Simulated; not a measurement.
## LiMnO2, several self-consistent solutions

```
Li Mn O
1.0
     2.80800    0.00000    0.00000
     0.00000    4.57400    0.00000
     0.00000    0.00000    5.75200
Li Mn O
2 2 4
Cartesian
  0.0000 0.0000 0.6678
  1.4040 2.2870 5.0842
  0.0000 0.0000 3.6512
  1.4040 2.2870 2.1008
  0.0000 2.2870 0.8185
  1.4040 0.0000 4.9335
  0.0000 2.2870 3.4472
  1.4040 0.0000 2.3048
```

All energies were calculated with an electronic-structure code (PBE with U_eff = 4.0 eV on Mn d (all-electron-ortho-atomic projectors); 420 eV; 8×5×4 Γ-centred mesh; fermi-dirac occupations of width 0.050 eV). The atoms are fixed and numbered as listed; spin is collinear, without spin-orbit coupling.

The cycle has several fixed points for this cell. Moments (μB):

```tsv
state	Mn3	Mn4	other atoms together	size of the net moment a cell
A	0.00	0.00	0.00	0.00
B	3.29	-3.29	0.00	0.00
C	3.30	3.30	0.14	8.00
```

Site moments are taken in small spheres that don't touch (radius about 0.4 of the atom's shortest bond), so those of the magnetic atoms read low, and they needn't add up to the net moment. State A was run without spin polarisation.

Q: Rank the states by energy at zero smearing.

A: State B (antiparallel, compensated) is lowest; C (parallel moments) lies 3.3 meV above it, A (without moments) lies 749 meV above it, all counted an atom of the cell.

Q: Compare the parallel order C with the antiparallel order B.

A: Between C and B the moments keep their size (3.30 against 3.29 μB in the mean), so the difference mostly measures the exchange between the flipped sites: the antiparallel order gains 13 meV for each Mn atom. The nearest flipped pair stands 3.10 Å apart. Flipped pairs are linked through O; the widest Mn–O–Mn angle among the nearer links is 94°, at 3.10 Å between the metal atoms.

Q: How much does the cell gain by forming moments?

A: 749 meV an atom of the cell, or 2996 meV for each Mn atom, against state A, which has none. A run without spin would miss this and give wrong energies and forces. That state isn't the paramagnet, which keeps its moments, so this is no ordering energy, and a U raises it further by its penalty on part-filled orbitals.

The cell is that of a Crystallography Open Database entry, unchanged.

Caveats: only orders that fit this cell and collinear spins were tried, so the true order may need a larger cell or canted moments; atoms and cell are not relaxed, and each state would relax in its own way; the U is a value in common use, not computed for this crystal; at this level the entry's cell stands at +8 GPa (positive in compression); one start a pattern, so a lower state of the same pattern may exist; the nearest magnetic pairs stand parallel in every state found, so their coupling isn't measured; the atoms stand off equilibrium, with forces up to 0.6 eV/Å.
